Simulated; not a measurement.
The elements of this relaxed trial crystal are hidden behind letters.

```
lattice vectors (Å)
   3.1623    0.0000    0.0000
  -1.5812    2.7386    0.0000
   0.0000    0.0000    7.4665
fractional positions
X 0.0000 0.0000 0.5000
Z 0.0000 0.0000 0.0000
Q 0.0000 0.0000 0.7781
Q 0.0000 0.0000 0.2219
```

Computed with DFT PBE, scalar-relativistic, plane waves, PAW. Cutoff 420 eV, Γ-centred 18×18×6 mesh (4-atom cell), Gaussian smearing of 0.10 eV, collinear spin.

* Space group: P6/mmm (No. 191)
* Conventional cell: a = 3.162 Å, c = 7.467 Å
* Volume per atom: 16.17 Å³
* Density: 2.85 g/cm³
* Energy over the elements: −0.53 eV/atom
* Gap on the 18×18×6 mesh of the 4-atom cell: 0 eV (a metal)
* Net moment per atom: 0.52 μB

Energies are uncorrected and count from the elements' standard states at the same level.

Question: X is an s-block element of period 3, Z is a d-block element of period 4 and Q is a p-block element of period 2. Which elements are they?

Answer: X = Na, Z = Fe, Q = O, so the formula is NaFeO2. Density times volume gives a mean mass of 2.85 × 16.17/1.6605 = 27.8 u per atom, and this set has 27.7 u. Na is surrounded by 2 O at 2.08 Å; around Fe lie 2 O at 1.66 Å; around O lie 1 Fe at 1.66 Å and 1 Na at 2.08 Å. Other sets within the hints have nearly the same mass, so mass alone doesn't settle it; this one was computed.

In such compounds of Fe a zero gap at this level may well be an artefact, since no Hubbard U is applied. The magnetic state reached may not be the lowest. Symmetry constrained the relaxation, so the result can be a saddle point. Another cell of NaFeO2 relaxed alike, in R-3m (a cell as deposited in COD), lies 0.84 eV/atom lower, so this cell isn't the stable form at this level.

Wall time of the runs with 4 atoms in the input, where recorded: PBE single point, 5.8 s; PBE cell relaxation (3 runs), 43 s to 3.4 min each. They ran on one thread of Arm Neoverse V2. Launch command: `dft run input.yaml --threads 1 --pin off --max-ram 2560MiB --backend cpu --events-out ev --progress --plain --runs-dir out`. The times give a sense of scale, and aren't a controlled comparison. The hosts were shared, and the program was a development build.
